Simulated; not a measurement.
Level of theory: DFT PBE, scalar-relativistic, plane waves, PAW. All cells share a 420 eV cutoff and Γ-centred k meshes spaced about 0.3 Å⁻¹ or finer (0.25 for metals, 2π included). No spin polarisation.

A is a structure of BeTe on record, a cell as deposited in COD. B is the lowest cell that a search over 40 trial structures found, relaxed at this level.

A.

Space group F-43m (No. 216). a = 5.540 Å, b = 5.540 Å, c = 5.540 Å, α = 90.00°, β = 90.00°, γ = 90.00°
| atom | site | symmetry | x | y | z |
| --- | --- | --- | --- | --- | --- |
| Be | 4a | -43m | 0.0000 | 0.0000 | 0.0000 |
| Te | 4d | -43m | 0.2500 | 0.2500 | 0.7500 |

B.

Space group F-43m (No. 216). a = 5.664 Å, b = 5.664 Å, c = 5.664 Å, α = 90.00°, β = 90.00°, γ = 90.00°
```tsv
atom	site	symmetry	x	y	z
Be	4a	-43m	0.0000	0.0000	0.0000
Te	4d	-43m	0.2500	0.2500	0.7500
```

Question: Did the search find A's structure, and how do the energies compare once A is relaxed?

Answer: A relaxes into the same structure; its volume changes by 6.9 % to 22.71 Å³/atom. The two are level, and the search found it.

These runs have no spin–orbit coupling, which can matter for Te. Some types were kept out of the candidates beforehand, so the set may lack a known form.

Timing: of two of the runs behind this (PBE cell relaxation; inputs of 2 atoms), the shorter took 5 s of wall time and the longer 5.1 s, on one thread of Intel Xeon 6975P-C (Granite Rapids). Launch command: `dft run input.yaml --threads 1 --pin off --max-ram 2560MiB --backend cpu --events-out ev --progress --plain --runs-dir out`. The hosts were shared, so the times are rough. The program was a development build.
